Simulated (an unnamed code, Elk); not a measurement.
AgCl: levels with and without spin–orbit coupling

```yaml
crystal:
  lattice:
    - [1.87091, -5.55660, 0.00000]
    - [1.87091, 5.55660, 0.00000]
    - [0.00000, 0.00000, 3.92404]
  atoms:
    - { symbol: Ag, position: [0.39656, 0.60344, 0.75000] }
    - { symbol: Ag, position: [0.60344, 0.39656, 0.25000] }
    - { symbol: Cl, position: [0.86545, 0.13455, 0.25000] }
    - { symbol: Cl, position: [0.13455, 0.86545, 0.75000] }
```

Atom numbers follow the list: Ag1, Ag2, Cl3, Cl4.

The cell is the one relaxed in the Materials Project (mp-570858), not relaxed further here; entries there can be hypothetical.

Levels of theory: DFT, PBE, all-electron APW+lo, Dirac cores, scalar-relativistic bands (Elk 11.2.3 with local patches); DFT, PBE, all-electron APW+lo, Dirac cores, scalar-relativistic bands with second-variational spin-orbit coupling (Elk 11.2.3 with local patches).

Sampling and basis: a Γ-centred 8×8×7 k mesh, Fermi–Dirac smearing of 0.0272 eV, R·Kmax = 8 on the mean sphere radius, lmax = 10, no spin polarisation; local orbitals for empty d or f shells were added to the species files; the unnamed code's LAPW agrees with Elk's plain run of this crystal within 0.15 eV in the gap (where the two part, Elk's levels and gaps are left out).

Levels between -4 and 3 eV, each run counted from its own valence-band top. Scalar levels are listed once for both spins; with the coupling every spinor state is counted. Levels near the edges of the range can cross them.

(1) At Y (-0.500, 0.500, 0.000) the scalar-relativistic levels are -3.99, -3.27, -3.16, -3.09, -2.98, -2.80, -2.73, -2.71, -2.64, -2.64, -2.43, -1.98, -1.69, -1.63, -1.48, 2.03. What are they with spin–orbit coupling?

(2) At E0 (-0.278, 0.722, 0.500) the scalar-relativistic levels are -3.99 (×2), -3.37 (×2), -2.92 (×2), -2.38 (×2), -2.16 (×2), -1.92 (×2), -1.37 (×2), 2.94 (×2). What are they with spin–orbit coupling?

(3) Without the coupling the gap is 0.45 eV, indirect from the line Σ0 (0.278, 0.278, 0)–Γ to Γ. And with it?

## Answers

(1) -3.31 (×2), -3.29 (×2), -3.15 (×2), -3.12 (×2), -2.92 (×2), -2.76 (×2), -2.62 (×4), -2.58 (×2), -2.39 (×2), -1.99 (×2), -1.68 (×2), -1.64 (×2), -1.41 (×2), 2.01 (×2).

(2) -3.46 (×2), -3.35 (×2), -3.07 (×2), -2.99 (×2), -2.45 (×2), -2.41 (×2), -2.27 (×2), -2.05 (×2), -1.89 (×2), -1.83 (×2), -1.44 (×2), -1.27 (×2), 2.92 (×2), 2.93 (×2).

(3) 0.44 eV.

Wall times with 4 atoms in the input: unnamed code, 1.8 min on one thread (processor not recorded). Time covers all that its run computed. Some hosts were shared, and the unnamed code was a development build.
